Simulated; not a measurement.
**ZrSeS under changes of volume**

One of the cells (25.311 Å³/atom); the others are scaled copies at fixed shape and fractional positions:

```
Zr Se S
1.0
     3.75002    0.00000    0.00000
    -1.87501    3.24762    0.00000
     0.00000    0.00000    6.23482
Zr Se S
1 1 1
Direct
  0.00000 0.00000 0.01251
  0.66667 0.33333 0.75338
  0.33333 0.66667 0.23411
```

The cell comes from a database or a generator and needn't be the stable form of this composition.

- Program: an electronic-structure code
- Functional: LDA
- Potentials or basis: all-electron LAPW, scalar-relativistic
- Cutoff: 212 eV (chosen from the basis error)
- Basis error allowed: 0.002 eV/atom
- k mesh: 8 × 8 × 5
- Occupations: fermi-dirac, width 0.05 eV
- Spin: no spin polarisation

```tsv
volume (Å³/atom)	energy over the lowest point (meV/atom)	pressure (GPa)	gap on the mesh (eV)	largest force (eV/Å)
23.792	0.00	0.8	0.53	0.470
24.298	0.58	-1.1	0.56	0.212
24.804	6.88	-2.8	0.59	0.113
25.311	18.31	-4.4	0.61	0.329
25.817	34.34	-5.7	0.63	0.531
26.323	54.52	-7.0	0.65	0.718
26.829	?	?	?	?
```

**Question.** What does the run at 26.829 Å³/atom give?

**Answer.** Energy over the lowest point 78.40 meV/atom; pressure -8.1 GPa; gap on the mesh 0.67 eV; largest force 0.891 eV/Å.

Worked out: A Birch-Murnaghan fit of order 3 (a polynomial in V^(-2/3)) to the other rows has its minimum at 23.99 Å³/atom with B0 = V·E''(V) = 91 GPa and B' = 4.1 at fixed shape and positions, which overstates the stiffness. It gives 78.43 meV/atom at 26.829 Å³/atom, against the run's 78.40, and -dE/dV = -8.1 GPa, against -8.1. A straight line through the other rows of the gap, of slope 1.17 eV per unit of ln V, extrapolates to 0.68 eV, against the run's 0.67.

Energies are extrapolated to zero smearing.

Caveats: an odd mesh through Γ misses points on the zone boundary, where band edges often lie. Spin-orbit coupling on Se, Zr is left out.

Time and hardware: 7 timed runs behind this (LDA single point; inputs of 3 atoms) needed 32 to 38 s of wall time each (median 34 s), on 2 threads of Intel Xeon at 2.5 GHz (Skylake/Cascade Lake). Launch command: `dft run input.yaml --threads 2 --pin off --max-ram 8192MiB --backend cpu --events-out ev --progress --plain --runs-dir out`. The hosts were shared with other jobs. The program was a development build.
